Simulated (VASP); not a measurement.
## RbMgF3: single point with PBE

RbMgF3:

```xyz
5
Lattice="3.9345 -0.0133 -0.0203 -0.0133 3.9622 -0.0014 -0.0203 -0.0014 3.9530" Properties=species:S:1:pos:R:3 pbc="T T T"
Rb   -0.0136   -0.0290    0.0307
Mg    1.9549    1.9619    1.9610
F    -0.0157    1.9816    1.9797
F     1.9657   -0.0006    1.9666
F     1.9599    2.0074   -0.0410
```

The cell comes from a database or a generator and needn't be the stable form of this composition.

The cell isn't the ideal one: all atoms moved at random, cell strained at random.

| Property | Result |
| --- | --- |
| Program | VASP 6.6.1 |
| Task | single point |
| Functional | PBE |
| Potentials or basis | VASP PAW PBE potentials, release 64 (Rb_sv, Mg, F) |
| Cutoff | 520 eV |
| k mesh | 6 × 6 × 6 |
| Occupations | gaussian, width 0.02 eV |
| Spin | no spin polarisation |

```json
{
 "Pressure": "11.5 GPa",
 "Largest force": "0.396 eV/Å",
 "Band gap on the k mesh": "8.01 eV, indirect (least direct gap 8.11 eV)"
}
```

Forces in eV/Å, atoms in the order of the input:
```
Rb   0.090  0.187 -0.160
Mg  -0.055  0.147 -0.135
F    0.034 -0.053 -0.037
F   -0.048 -0.104 -0.021
F   -0.022 -0.176  0.354
```

Stress tensor (GPa, compression positive):
```
11.97  0.45  0.61
 0.45 11.11  0.04
 0.61  0.04 11.39
```

Levels at points of the mesh, in eV from the valence-band top:
| k point | band 14 | band 15 | band 16 | band 17 | band 18 | band 19 |
| --- | --- | --- | --- | --- | --- | --- |
| (0.00, 0.00, 0.00) | -0.16 | -0.14 | -0.10 | 8.01 | 9.93 | 9.96 |
| (0.50, 0.00, 0.00) | -0.72 | -0.56 | -0.56 | 10.71 | 11.25 | 11.45 |
| (0.00, 0.50, 0.00) | -0.66 | -0.59 | -0.52 | 10.70 | 11.19 | 11.45 |
| (0.50, 0.50, 0.00) | -0.54 | -0.51 | -0.03 | 11.11 | 12.18 | 13.52 |
| (0.00, 0.00, 0.50) | -0.67 | -0.59 | -0.54 | 10.69 | 11.22 | 11.46 |
| (0.50, 0.00, 0.50) | -0.53 | -0.50 | -0.02 | 11.13 | 12.17 | 13.43 |
| (0.00, 0.50, 0.50) | -0.57 | -0.57 | -0.03 | 11.12 | 12.14 | 13.56 |
| (0.50, 0.50, 0.50) | -0.01 | 0.00 | 0.00 | 10.47 | 10.52 | 10.56 |

Wall time 110 s on 1 thread of AMD EPYC 9R45 96-Core Processor (Zen 5), with other jobs on the host, peak memory 0.25 GiB.

A k mesh can miss the band edges.
